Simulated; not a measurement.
# B5H9: gradients and densities at the nuclei, part 3 of 3

What field gradients would nuclear probes meet in B5H9? The gradients are computed first, then checked by further runs. The cell is a computed entry of the Materials Project. Planned: a single point, then r2SCAN, then a check of preconditioner, then PBEsol, then a check of grid.

DFT, PBE, plane-wave PAW, default files, scalar-relativistic, as far as a step names no other.

## Step 5: Functional PBEsol

File input.yaml:

```yaml
crystal:
  lattice:
    - [-3.62296829, 3.62296829, 2.65503644]
    - [3.62296829, -3.62296829, 2.65503644]
    - [3.62296829, 3.62296829, -2.65503644]
  atoms:
    - { symbol: B, position: [0.23037062, 0.23037062, 0.0] }
    - { symbol: B, position: [0.19335087, 0.01893375, 0.17441712] }
    - { symbol: B, position: [0.84451663, 0.01893375, 0.82558288] }
    - { symbol: B, position: [0.01893375, 0.19335087, 0.17441712] }
    - { symbol: B, position: [0.01893375, 0.84451663, 0.82558288] }
    - { symbol: H, position: [0.45311737, 0.45311737, 0.0] }
    - { symbol: H, position: [0.38119236, 0.044666, 0.33652636] }
    - { symbol: H, position: [0.70813964, 0.044666, 0.66347364] }
    - { symbol: H, position: [0.044666, 0.38119236, 0.33652636] }
    - { symbol: H, position: [0.044666, 0.70813964, 0.66347364] }
    - { symbol: H, position: [0.98120447, 0.71835203, 0.0] }
    - { symbol: H, position: [0.71835203, 0.98120447, 0.0] }
    - { symbol: H, position: [0.71835203, 0.71835203, 0.73714756] }
    - { symbol: H, position: [0.98120447, 0.98120447, 0.26285244] }
kpoints:
  mp_grid: { grid: [7, 7, 7] }
scf:
  occupations: { method: fermi_dirac, width: 0.05 }
hamiltonian:
  xc: pbesol
  pseudopotentials: { kind: paw }
output:
  forces: true
  stress: true
  populations: true
  efg:
    quadrupole_moments_barn: { B: 0.04059, H: 0.00285783 }
    contact_densities: true
```

Run with:

```
> dft run input.yaml --threads 1 --pin off --max-ram 2560MiB --backend cpu --events-out ev --progress --plain --runs-dir out
```

The log of the run:

```text
Warning: RAYON_NUM_THREADS=1 ignored (pool sized by the plan → 1); use --threads N
Engine: dft, aarch64-unknown-linux-gnu
Pseudopotentials: kind: paw
Pseudopotential: B, paw, valence charge 3, recommended cutoff 420 eV (normal), B.paw
Pseudopotential: H, paw, valence charge 1, recommended cutoff 420 eV (normal), H.paw
Functional definition: PBEsol
  exchange = pbesol_x
  correlation = pbesol_c
Crystal: 14 atoms, lattice volume = 139.399 Å³
Basis set: ecut = 420 eV, 2713 PW (Γ), exchange–correlation on 80×80×80 points (8 copies of the dense FFT grid, shifted against one another)
Bands: 26, of which v1, the nominal top of the filled ones, is band 12 counted from 1 (11 counted from 0)
Symmetry: 8 space group operations
Space group: I4mm (ITA 107), of the structure as read, at distance tolerance 5.2e-5 Å
k-points: 40 of 343 (time reversal used)
Non-local potential: B, projectors of the file, l = 0: 2, l = 1: 2, l = 2: 1
Non-local potential: H, projectors of the file, l = 0: 2, l = 1: 1
PAW form: soft (Blöchl's): semilocal exchange-correlation on the pseudo side does not see the compensation charge
PAW frozen core: B, regenerated for the run's functional, and the local potential with it (the file was generated under x = pbe(κ = 0.804, μ = 0.2195149727645171), c = pbe(β = 0.06672455060314922))
PAW one-centre angular grid: B, 110 points (default); XC on 64 Gauss nodes
PAW one-centre angular grid: H, 110 points (default); XC on 64 Gauss nodes
Initial density: superposition of atomic densities (neutral atoms: chi_scale 0, normalization atom), corrected by the library's trained network
Initial wavefunctions: pseudopotential atomic-orbital guess
Functional: x = pbesol(κ = 0.804, μ = 0.12345679012345678), c = pbesol(β = 0.046)
SCF iter   1: F=—  HF=-904.453853 eV  |F-HF|=—  |Δ(HF+E_count)|=         —  Δρ=6.24e-3  dr2=3.50e-2  ethr=1.77e-3  ⟨swp⟩=6.2  Hψ=5859  notcnv=0  defer=51
preconditioner: auto → none  [insulator: Δε(μ)=5.671 eV  Ē_g=13.189 eV  σ=0.050 eV  W_gap=1.00  n_scr=16 (ndim 8)  ℏωp=15.4 eV  f_vac=0.099  D(μ)=0.00/eV (n_scr^D=0)  ε∞_Penn≈2.4]
SCF iter   2: F=—  HF=-904.447743 eV  |F-HF|=—  |Δ(HF+E_count)|=   6.11e-3  Δρ=2.51e-3  dr2=5.22e-3  ethr=1.46e-4  ⟨swp⟩=2.4  Hψ=1747  notcnv=0  defer=295
SCF iter   3: F=—  HF=-904.447973 eV  |F-HF|=—  |Δ(HF+E_count)|=   2.30e-4  Δρ=4.65e-4  dr2=4.34e-4  ethr=2.17e-5  ⟨swp⟩=2.3  Hψ=1316  notcnv=0  defer=295
SCF iter   4: F=—  HF=-904.447898 eV  |F-HF|=—  |Δ(HF+E_count)|=   7.52e-5  Δρ=1.42e-4  dr2=1.41e-5  ethr=1.81e-6  ⟨swp⟩=2.0  Hψ=1098  notcnv=0  defer=295
SCF iter   5: F=—  HF=-904.447929 eV  |F-HF|=—  |Δ(HF+E_count)|=   3.10e-5  Δρ=3.92e-5  dr2=3.11e-6  ethr=5.87e-8  ⟨swp⟩=2.0  Hψ=1176  notcnv=0  defer=295
SCF iter   6: F=—  HF=-904.447930 eV  |F-HF|=—  |Δ(HF+E_count)|=   5.69e-7  Δρ=1.07e-5  dr2=1.24e-7  ethr=1.29e-8  ⟨swp⟩=2.0  Hψ=1092  notcnv=0  defer=295
SCF iter   7: F=-904.447930 eV  HF=-904.447930 eV  |F-HF|=1.40e-8  |Δ(HF+E_count)|=   2.35e-7  Δρ=2.35e-6  dr2=6.47e-9  ethr=4.17e-10  ⟨swp⟩=10.7  Hψ=5825  notcnv=0
SCF 1 converged in 7 iterations: F = -904.447930 eV  dr2 = 6.47e-9
SCF converged after 7 iterations
Free energy (F): -904.447930 eV
Harris-Foulkes:  -904.447930 eV  (|F-HF|=1.40e-8)
Internal energy: -904.447930 eV  (E = F + TS)
E sigma→0 (E₀):  -904.447930 eV
Fermi energy:    0.472180 eV
--- Per-component energies (eV) ---
  E_band       = -149.970041
  E_kinetic    = 368.804775
  E_local      = -841.688525  (includes V_loc(G=0)·N_el)
  E_nonlocal   = 72.211452
  E_hartree    = 280.956531
  E_xc         = -237.846848
  E_vxc        = -291.475467  (∫ρ·V_xc dr)
  E_paw        = -382.367355  (= ΣΔE_a)
  E_vpaw       = -19.723932  (= ΣTr[D̂ρ^β])
  E_aug_tail   = -0.011209  (compensation charges beyond the density's cutoff)
  E_ewald      = -164.580305
  E_core_change = 0.073555  (= ΣΔE_core)
  E_smearing   = -0.000000  (= −TS)
  E_closure    = 0.000000  (closes the sum)
  Σ components = -904.447930   (vs F -904.447930, Δ=0.00e0)
--- Forces (eV/Å), atoms counted from 1 ---
  atom   1  B      0.00000000     0.00000000    -0.19887115
  atom   2  B     -0.00000000    -0.44242397     0.09461389
  atom   3  B     -0.00000000     0.44242397     0.09461389
  atom   4  B     -0.44242397     0.00000000     0.09461389
  atom   5  B      0.44242397    -0.00000000     0.09461389
  atom   6  H      0.00000000     0.00000000     0.29436639
  atom   7  H      0.00000000     0.29117591     0.02171246
  atom   8  H      0.00000000    -0.29117591     0.02171246
  atom   9  H      0.29117591    -0.00000000     0.02171246
  atom  10  H     -0.29117591    -0.00000000     0.02171246
  atom  11  H     -0.04519242     0.04519242    -0.14018060
  atom  12  H      0.04519242    -0.04519242    -0.14018060
  atom  13  H     -0.04519242    -0.04519242    -0.14018060
  atom  14  H      0.04519242     0.04519242    -0.14018060
  max |Σ_I F_I| component: 7.82e-5 eV/Å
--- Stress (GPa, compression-positive) ---
        0.634402       0.000000       0.000000
        0.000000       0.634402      -0.000000
        0.000000       0.000000       1.124481
  P = ⅓ Tr σ = 0.7978 GPa (7.978 kbar)
--- PAW observables at the nuclei: V_zz in 10²¹ V/m², potentials from the cell's mean, atoms counted from 1 ---
  atom   1  B  V_zz =    -0.494627   η = 0.0000   by run symmetry: allowed   C_q = -0.4855 MHz
            electrostatic potential = -317.743180 V   contact ρ = 481.343443 e/Å³
  atom   2  B  V_zz =    -1.887043   η = 0.5045   by run symmetry: allowed   C_q = -1.8521 MHz
            electrostatic potential = -316.193165 V   contact ρ = 481.674338 e/Å³
  atom   3  B  V_zz =    -1.887043   η = 0.5045   by run symmetry: allowed   C_q = -1.8521 MHz
            electrostatic potential = -316.193165 V   contact ρ = 481.674338 e/Å³
  atom   4  B  V_zz =    -1.887043   η = 0.5045   by run symmetry: allowed   C_q = -1.8521 MHz
            electrostatic potential = -316.193165 V   contact ρ = 481.674338 e/Å³
  atom   5  B  V_zz =    -1.887043   η = 0.5045   by run symmetry: allowed   C_q = -1.8521 MHz
            electrostatic potential = -316.193165 V   contact ρ = 481.674338 e/Å³
  atom   6  H  V_zz =    +2.199388   η = 0.0000   by run symmetry: allowed   C_q = +0.1520 MHz
            electrostatic potential = -35.570978 V   contact ρ = 3.052773 e/Å³
  atom   7  H  V_zz =    +2.099428   η = 0.0503   by run symmetry: allowed   C_q = +0.1451 MHz
            electrostatic potential = -35.136578 V   contact ρ = 3.049596 e/Å³
  atom   8  H  V_zz =    +2.099428   η = 0.0503   by run symmetry: allowed   C_q = +0.1451 MHz
            electrostatic potential = -35.136578 V   contact ρ = 3.049596 e/Å³
  atom   9  H  V_zz =    +2.099428   η = 0.0503   by run symmetry: allowed   C_q = +0.1451 MHz
            electrostatic potential = -35.136578 V   contact ρ = 3.049596 e/Å³
  atom  10  H  V_zz =    +2.099428   η = 0.0503   by run symmetry: allowed   C_q = +0.1451 MHz
            electrostatic potential = -35.136578 V   contact ρ = 3.049596 e/Å³
  atom  11  H  V_zz =    -0.988257   η = 0.0359   by run symmetry: allowed   C_q = -0.0683 MHz
            electrostatic potential = -32.693204 V   contact ρ = 2.889493 e/Å³
  atom  12  H  V_zz =    -0.988257   η = 0.0359   by run symmetry: allowed   C_q = -0.0683 MHz
            electrostatic potential = -32.693204 V   contact ρ = 2.889493 e/Å³
  atom  13  H  V_zz =    -0.988257   η = 0.0359   by run symmetry: allowed   C_q = -0.0683 MHz
            electrostatic potential = -32.693204 V   contact ρ = 2.889493 e/Å³
  atom  14  H  V_zz =    -0.988257   η = 0.0359   by run symmetry: allowed   C_q = -0.0683 MHz
            electrostatic potential = -32.693204 V   contact ρ = 2.889493 e/Å³
--- Band table (eV; the first three rows and the last of 40) ---
  k-point 0: bands = ["-14.3171", "-9.4327", "-9.4327", "-7.6492", "-6.2070", "-6.0176", "-5.1714", "-4.1203", "-3.7987", "-3.7987", "-2.6024", "-2.6024", "3.2383", "4.2903", "4.2903", "4.5536", "6.0962", "6.7814", "7.0515", "7.8284", "8.4171", "8.4171", "9.4578", "9.7343", "10.0925", "10.0925"]
  k-point 1: bands = ["-14.3088", "-9.5042", "-9.4313", "-7.6406", "-6.1228", "-5.9709", "-5.1628", "-4.1441", "-3.8569", "-3.8261", "-2.6162", "-2.5861", "3.3641", "4.3515", "4.4232", "4.8001", "5.9620", "6.7698", "6.9592", "7.0462", "8.4083", "9.0785", "9.2481", "9.3441", "9.6218", "10.1172"]
  k-point 2: bands = ["-14.2899", "-9.6512", "-9.4279", "-7.6317", "-6.0242", "-5.7458", "-5.1417", "-4.2371", "-3.9935", "-3.8888", "-2.6469", "-2.5243", "3.6892", "4.5082", "4.7440", "5.3232", "5.7069", "6.1819", "6.5425", "7.3672", "8.2055", "8.6636", "8.7133", "8.9278", "9.6001", "9.8100"]
  k-point 39: bands = ["-14.2397", "-9.6698", "-9.6601", "-7.6805", "-5.9565", "-5.6594", "-5.4557", "-4.2858", "-3.6437", "-3.5872", "-2.4241", "-2.4104", "4.4216", "4.6365", "4.7017", "5.0798", "5.4690", "6.0517", "6.1302", "6.2736", "6.3878", "7.5222", "8.4582", "9.9746", "10.6587", "10.8628"]
--- Löwdin populations: 14 sites ---
  site symbol       q [e]
     0      B      3.2036
     1      B      3.1663
     2      B      3.1663
     3      B      3.1663
     4      B      3.1663
     5      H      0.9449
     6      H      0.9001
     7      H      0.9001
     8      H      0.9001
     9      H      0.9001
    10      H      0.7791
    11      H      0.7791
    12      H      0.7791
    13      H      0.7791
  spilling = 0.019570 (of n_electrons = 24.000000)
```

Run time: 18 s. Hardware: 1 thread of Arm Neoverse V1, shared host; peak memory 0.41 GiB.

The run ends with gap on the mesh 5.65 eV, largest force 0.452 eV/Å, pressure 0.8 GPa.

What changed since step 2 (V_zz in 10²¹ V/m²):

| site | atoms | V_zz, PBE | V_zz, PBEsol | η, PBE | η, PBEsol |
| --- | --- | --- | --- | --- | --- |
| B1 | 1 | -0.48 | -0.49 | 0.00 | 0.00 |
| B2 | 2, 3, 4, … | -1.92 | -1.89 | 0.51 | 0.50 |
| H6 | 6 | 2.18 | 2.20 | 0.00 | 0.00 |
| H7 | 7, 8, 9, … | 2.08 | 2.10 | 0.05 | 0.05 |
| H11 | 11, 12, 13, … | -0.97 | -0.99 | 0.04 | 0.04 |

The sizes of the gradients above 0.15 moved by 1.5 % in the median, 3 % at the site that moves most (small gradients counted from 0.15; B1, -0.48 to -0.49).

## Step 6: A check on settings: kpoints.mp_grid.grid = [2, 2, 2]

input.yaml, as its differences from that of step 5:

```diff
@@ -21,3 +21,3 @@
 kpoints:
-  mp_grid: { grid: [7, 7, 7] }
+  mp_grid: { grid: [2, 2, 2] }
 scf:
@@ -25,3 +25,3 @@
 hamiltonian:
-  xc: pbesol
+  xc: pbe
   pseudopotentials: { kind: paw }
```

Run with:

```
> dft run input.yaml --threads 1 --pin off --max-ram 2560MiB --backend cpu --events-out ev --progress --plain --runs-dir out
```

The log of the run:

```text
Warning: RAYON_NUM_THREADS=1 ignored (pool sized by the plan → 1); use --threads N
[... 9 set-up lines as earlier in the session ...]
Crystal: 14 atoms, lattice volume = 139.399 Å³
Basis set: ecut = 420 eV, 2713 PW (Γ), exchange–correlation on 80×80×80 points (8 copies of the dense FFT grid, shifted against one another)
Bands: 26, of which v1, the nominal top of the filled ones, is band 12 counted from 1 (11 counted from 0)
[... 2 set-up lines as earlier in the session ...]
k-points: 4 of 8
[... 8 set-up lines as earlier in the session ...]
SCF iter   1: F=—  HF=-923.111958 eV  |F-HF|=—  |Δ(HF+E_count)|=         —  Δρ=3.70e-3  dr2=1.40e-2  ethr=1.77e-3  ⟨swp⟩=6.2  Hψ=580  notcnv=0  defer=3
preconditioner: auto → none  [insulator: Δε(μ)=5.726 eV  Ē_g=13.303 eV  σ=0.050 eV  W_gap=1.00  n_scr=16 (ndim 8)  ℏωp=15.4 eV  f_vac=0.099  D(μ)=0.00/eV (n_scr^D=0)  ε∞_Penn≈2.3]
SCF iter   2: F=—  HF=-923.112983 eV  |F-HF|=—  |Δ(HF+E_count)|=   1.03e-3  Δρ=1.64e-3  dr2=2.31e-3  ethr=5.84e-5  ⟨swp⟩=2.2  Hψ=198  notcnv=0  defer=19
SCF iter   3: F=—  HF=-923.114021 eV  |F-HF|=—  |Δ(HF+E_count)|=   1.04e-3  Δρ=5.30e-4  dr2=4.03e-4  ethr=9.61e-6  ⟨swp⟩=2.0  Hψ=105  notcnv=0  defer=19
SCF iter   4: F=—  HF=-923.114061 eV  |F-HF|=—  |Δ(HF+E_count)|=   3.91e-5  Δρ=1.23e-4  dr2=9.60e-6  ethr=1.68e-6  ⟨swp⟩=2.0  Hψ=114  notcnv=0  defer=19
SCF iter   5: F=—  HF=-923.114086 eV  |F-HF|=—  |Δ(HF+E_count)|=   2.58e-5  Δρ=2.24e-5  dr2=7.19e-7  ethr=4.00e-8  ⟨swp⟩=2.2  Hψ=118  notcnv=0  defer=19
SCF iter   6: F=-923.114087 eV  HF=-923.114087 eV  |F-HF|=1.38e-9  |Δ(HF+E_count)|=   3.16e-7  Δρ=4.75e-6  dr2=3.05e-8  ethr=4.17e-10  ⟨swp⟩=11.2  Hψ=591  notcnv=0
SCF 1 converged in 6 iterations: F = -923.114087 eV  dr2 = 3.05e-8
SCF converged after 6 iterations
Free energy (F): -923.114087 eV
Harris-Foulkes:  -923.114087 eV  (|F-HF|=1.38e-9)
Internal energy: -923.114087 eV  (E = F + TS)
E sigma→0 (E₀):  -923.114087 eV
Fermi energy:    0.502875 eV
--- Per-component energies (eV) ---
  E_band       = -150.290744
  E_kinetic    = 371.415004
  E_local      = -845.262859  (includes V_loc(G=0)·N_el)
  E_nonlocal   = 72.474815
  E_hartree    = 282.687217
  E_xc         = -241.446749
  E_vxc        = -294.368140  (∫ρ·V_xc dr)
  E_paw        = -398.389674  (= ΣΔE_a)
  E_vpaw       = -19.909666  (= ΣTr[D̂ρ^β])
  E_aug_tail   = -0.011536  (compensation charges beyond the density's cutoff)
  E_ewald      = -164.580305
  E_smearing   = -0.000000  (= −TS)
  E_closure    = -0.000000  (closes the sum)
  Σ components = -923.114087   (vs F -923.114087, Δ=0.00e0)
--- Forces (eV/Å), atoms counted from 1 ---
  atom   1  B      0.00000000     0.00000000     0.00515558
  atom   2  B      0.00000000    -0.18971604     0.02487682
  atom   3  B     -0.00000000     0.18971604     0.02487682
  atom   4  B     -0.18971604     0.00000000     0.02487682
  atom   5  B      0.18971604    -0.00000000     0.02487682
  atom   6  H      0.00000000    -0.00000000     0.08199721
  atom   7  H      0.00000000     0.14738309     0.01386800
  atom   8  H      0.00000000    -0.14738309     0.01386800
  atom   9  H      0.14738309     0.00000000     0.01386800
  atom  10  H     -0.14738309     0.00000000     0.01386800
  atom  11  H     -0.03185446     0.03185446    -0.06058859
  atom  12  H      0.03185446    -0.03185446    -0.06058859
  atom  13  H     -0.03185446    -0.03185446    -0.06058859
  atom  14  H      0.03185446     0.03185446    -0.06058859
  max |Σ_I F_I| component: 2.22e-4 eV/Å
--- Stress (GPa, compression-positive) ---
        1.095312       0.000000       0.000000
        0.000000       1.095312       0.000000
        0.000000      -0.000000       1.373482
  P = ⅓ Tr σ = 1.1880 GPa (11.880 kbar)
--- PAW observables at the nuclei: V_zz in 10²¹ V/m², potentials from the cell's mean, atoms counted from 1 ---
  atom   1  B  V_zz =    -0.498297   η = 0.0000   by run symmetry: allowed   C_q = -0.4891 MHz
            electrostatic potential = -317.851276 V   contact ρ = 486.033328 e/Å³
  atom   2  B  V_zz =    -1.916008   η = 0.5174   by run symmetry: allowed   C_q = -1.8805 MHz
            electrostatic potential = -316.255044 V   contact ρ = 486.381709 e/Å³
  atom   3  B  V_zz =    -1.916008   η = 0.5174   by run symmetry: allowed   C_q = -1.8805 MHz
            electrostatic potential = -316.255044 V   contact ρ = 486.381709 e/Å³
  atom   4  B  V_zz =    -1.916008   η = 0.5174   by run symmetry: allowed   C_q = -1.8805 MHz
            electrostatic potential = -316.255044 V   contact ρ = 486.381709 e/Å³
  atom   5  B  V_zz =    -1.916008   η = 0.5174   by run symmetry: allowed   C_q = -1.8805 MHz
            electrostatic potential = -316.255044 V   contact ρ = 486.381709 e/Å³
  atom   6  H  V_zz =    +2.179740   η = 0.0000   by run symmetry: allowed   C_q = +0.1506 MHz
            electrostatic potential = -35.996426 V   contact ρ = 3.163685 e/Å³
  atom   7  H  V_zz =    +2.075158   η = 0.0523   by run symmetry: allowed   C_q = +0.1434 MHz
            electrostatic potential = -35.528577 V   contact ρ = 3.153981 e/Å³
  atom   8  H  V_zz =    +2.075158   η = 0.0523   by run symmetry: allowed   C_q = +0.1434 MHz
            electrostatic potential = -35.528577 V   contact ρ = 3.153981 e/Å³
  atom   9  H  V_zz =    +2.075158   η = 0.0523   by run symmetry: allowed   C_q = +0.1434 MHz
            electrostatic potential = -35.528577 V   contact ρ = 3.153981 e/Å³
  atom  10  H  V_zz =    +2.075158   η = 0.0523   by run symmetry: allowed   C_q = +0.1434 MHz
            electrostatic potential = -35.528577 V   contact ρ = 3.153981 e/Å³
  atom  11  H  V_zz =    -0.972499   η = 0.0396   by run symmetry: allowed   C_q = -0.0672 MHz
            electrostatic potential = -33.057420 V   contact ρ = 2.995795 e/Å³
  atom  12  H  V_zz =    -0.972499   η = 0.0396   by run symmetry: allowed   C_q = -0.0672 MHz
            electrostatic potential = -33.057420 V   contact ρ = 2.995795 e/Å³
  atom  13  H  V_zz =    -0.972499   η = 0.0396   by run symmetry: allowed   C_q = -0.0672 MHz
            electrostatic potential = -33.057420 V   contact ρ = 2.995795 e/Å³
  atom  14  H  V_zz =    -0.972499   η = 0.0396   by run symmetry: allowed   C_q = -0.0672 MHz
            electrostatic potential = -33.057420 V   contact ρ = 2.995795 e/Å³
--- Band table (eV) ---
  k-point 0: bands = ["-14.3084", "-9.4573", "-9.4573", "-7.6527", "-6.1997", "-6.0254", "-5.2278", "-4.1433", "-3.8501", "-3.8501", "-2.5770", "-2.5770", "3.3292", "4.4094", "4.4094", "4.6404", "6.1721", "6.8449", "7.0260", "7.9548", "8.4783", "8.4783", "9.6163", "9.8075", "10.2257", "10.2257"]
  k-point 1: bands = ["-14.2638", "-9.7897", "-9.4501", "-7.6354", "-5.9787", "-5.4326", "-5.1707", "-4.4914", "-4.1026", "-4.0022", "-2.6474", "-2.4212", "4.1557", "4.7776", "4.9305", "5.4145", "5.8850", "6.2028", "7.1620", "7.4000", "7.6338", "7.8354", "8.5213", "9.4522", "9.4595", "9.6243"]
  k-point 2: bands = ["-14.2368", "-9.6085", "-9.5519", "-8.0213", "-5.8703", "-5.8560", "-5.3136", "-4.2581", "-3.7679", "-3.3023", "-2.6689", "-2.6119", "3.7355", "4.3666", "4.7935", "5.1639", "6.1383", "6.4657", "7.1658", "7.4028", "7.8351", "8.0925", "8.6620", "9.1085", "9.2618", "9.9263"]
  k-point 3: bands = ["-14.2282", "-9.6889", "-9.6889", "-7.6878", "-6.0430", "-5.6591", "-5.4610", "-4.3129", "-3.6357", "-3.6357", "-2.3770", "-2.3770", "4.5301", "4.7302", "4.7302", "5.0718", "5.5214", "6.2257", "6.2257", "6.2524", "6.4351", "7.6023", "8.5382", "10.1798", "10.9169", "10.9169"]
--- Löwdin populations: 14 sites ---
  site symbol       q [e]
     0      B      3.1956
     1      B      3.1471
     2      B      3.1471
     3      B      3.1471
     4      B      3.1471
     5      H      0.9494
     6      H      0.9060
     7      H      0.9060
     8      H      0.9060
     9      H      0.9060
    10      H      0.7863
    11      H      0.7863
    12      H      0.7863
    13      H      0.7863
  spilling = 0.020728 (of n_electrons = 24.000000)
```

It took 2.4 s on 1 thread of Arm Neoverse V1, shared host; peak memory 0.33 GiB.

The run ends with gap on the mesh 5.71 eV, largest force 0.191 eV/Å, pressure 1.2 GPa.

What changed since step 2 (V_zz in 10²¹ V/m²):

| site | atoms | V_zz, PBE | V_zz, new settings | η, PBE | η, new settings |
| --- | --- | --- | --- | --- | --- |
| B1 | 1 | -0.48 | -0.50 | 0.00 | 0.00 |
| B2 | 2, 3, 4, … | -1.92 | -1.92 | 0.51 | 0.52 |
| H6 | 6 | 2.18 | 2.18 | 0.00 | 0.00 |
| H7 | 7, 8, 9, … | 2.08 | 2.08 | 0.05 | 0.05 |
| H11 | 11, 12, 13, … | -0.97 | -0.97 | 0.04 | 0.04 |

The sizes of the gradients above 0.15 moved by 0.0 % in the median, 4 % at the site that moves most (small gradients counted from 0.15; B1, -0.48 to -0.50). The free energy moved by +2.4 meV/atom. These settings are under the usual standard, though here the error is small.

## Step 7: Spectra that follow from step 2

²H (I = 1, Q = 2.858 mb) in zero field: pure quadrupole lines, for atoms at rest. Strengths are squared matrix elements for a powder, against the strongest line of the same site.

| site | count | line (MHz) | strength |
| --- | --- | --- | --- |
| H6 | 1 | 0.113 | 1.00 |
| H7 | 4 | 0.004 | 1.00 |
| H7 | 4 | 0.106 | 1.00 |
| H7 | 4 | 0.109 | 1.00 |
| H11 | 4 | 0.001 | 1.00 |
| H11 | 4 | 0.050 | 1.00 |
| H11 | 4 | 0.051 | 1.00 |

## Step 8: Summary of results

This closing draws on all 3 parts.

| quantity | value |
| --- | --- |
| state (step 2) | gap on the mesh 5.72 eV, largest force 0.182 eV/Å, pressure 1.1 GPa |
| V_zz by site, step 2 (10²¹ V/m²) | B1 -0.48, B2 -1.92, H6 2.18, H7 2.08, H11 -0.97 |
| largest C_Q in size, step 2 | 1.88 MHz, ¹¹B at B2 |
| step 3 (functional r2SCAN) against step 2 | 0.4 % in the median, 2.1 % at the site that moves most (small gradients counted from 0.15; B2, -1.92 to -1.96) |
| step 4 (scf.mixing.preconditioner = kerker_dos) against step 2 | less than 0.1 % at any site |
| step 5 (functional PBEsol) against step 2 | 1.5 % in the median, 3 % at the site that moves most (small gradients counted from 0.15; B1, -0.48 to -0.49) |
| step 6 (kpoints.mp_grid.grid = [2, 2, 2]) against step 2 | 0.0 % in the median, 4 % at the site that moves most (small gradients counted from 0.15; B1, -0.48 to -0.50); coarse settings |

In words: The largest gradient sits at H6 (1 B at 1.18 Å). The atoms are not relaxed at this level (largest force 0.18 eV/Å). Between PBE and r2SCAN the gradients differ by up to 2.1 % at the worst site (0.4 % in the median). Between PBE and PBEsol the gradients differ by up to 3 %. The highest ²H quadrupole line lies at 0.113 MHz, too low for direct NQR; such couplings are read from NMR line shapes.

The gaps are Kohn-Sham values of a semilocal functional, not quasiparticle or optical gaps. Such gaps usually fall short of the measured ones.
